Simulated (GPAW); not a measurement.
Crystal: HfPbO3.

```
Pb Hf O
1.0
     4.15548    0.00000    0.00000
     0.00000    4.15548    0.00000
     0.00000    0.00000    4.15548
Pb Hf O
1 1 3
Direct
  0.00000 0.00000 0.00000
  0.50000 0.50000 0.50000
  0.50000 0.50000 0.00000
  0.50000 0.00000 0.50000
  0.00000 0.50000 0.50000
```

The cell comes from a database or a generator and needn't be the stable form of this composition.

Base run:

```yaml
Program: GPAW 26.7.0
Functional: PBEsol
Potentials_or_basis: PAW data sets generated in the run's folder for this functional
Cutoff: 800 eV
Basis: pw
k_mesh: 5 × 5 × 5
Occupations: fermi-dirac, width 0.05 eV
Spin: no spin polarisation
```

Its results: pressure -4.0 GPa.

**Question.** The run is repeated on the same cell with these changes: functional from PBEsol to LDA; potentials or basis from PAW data sets generated in the run's folder for this functional to the program's PAW data sets (release 1.2.1) made for this functional. What comes out?

**Answer.** Pressure -9.1 GPa.

Wall-clock times with 5 atoms in the input: LDA band structure, 3.4 min; PBEsol band structure, 3.6 min. They ran on one thread of Arm Neoverse V1. This isn't a like-for-like benchmark. The hosts were shared, so the times are rough.
